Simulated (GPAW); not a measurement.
Runs of GPAW 26.7.0 on InCo3N. The structure is cubic, space group Pm-3m (No. 221). Conventional cell: a = 3.827 Å, b = 3.827 Å, c = 3.827 Å, α = 90.00°, β = 90.00°, γ = 90.00°. Around In (site symmetry m-3m) lie 12 Co at 2.71 Å. Around Co (site symmetry 4/mmm) lie 2 N at 1.91 Å. Around N (site symmetry m-3m) lie 6 Co at 1.91 Å. The cell comes from a database or a generator and needn't be the stable form of this composition.

| level | potentials or basis | eigensolver | pressure (GPa) | moment (μB) |
| --- | --- | --- | --- | --- |
| BLYP | PAW data sets generated in the run's folder for this functional, pw | davidson | (b) | (c) |
| PBEsol | PAW data sets generated in the run's folder for this functional, pw | - | (a) | 2.61 |
| r2SCAN | GPAW PAW data sets (gpaw-data 1.2.1), pw | - | 0.2 | 3.34 |
| LDA | the program's PAW data sets (release 1.2.1) made for this functional, pw | - | -12.9 | 2.30 |

Alike in all rows: task band structure; spin collinear, ferromagnetic start; cell as given; k mesh 5 × 5 × 5; cutoff (eV) 800; smearing fermi-dirac 0.05 eV.

**Question.** Fill in the values left out.

**Answer.** (a) -5.2; (b) 12.9; (c) 2.63.

Caveats: the PAW data sets were made with another functional, which shifts forces and pressure a little (some runs).

Not every run made on this cell is shown here.

Wall times with 5 atoms in the input: PBEsol band structure, 3.7 min; LDA band structure, 4 min; BLYP band structure, 4.4 min; r2SCAN band structure, 8.6 min. They ran on one thread of Arm Neoverse V2. Each time covers all that its run computed. The hosts were shared with other jobs.
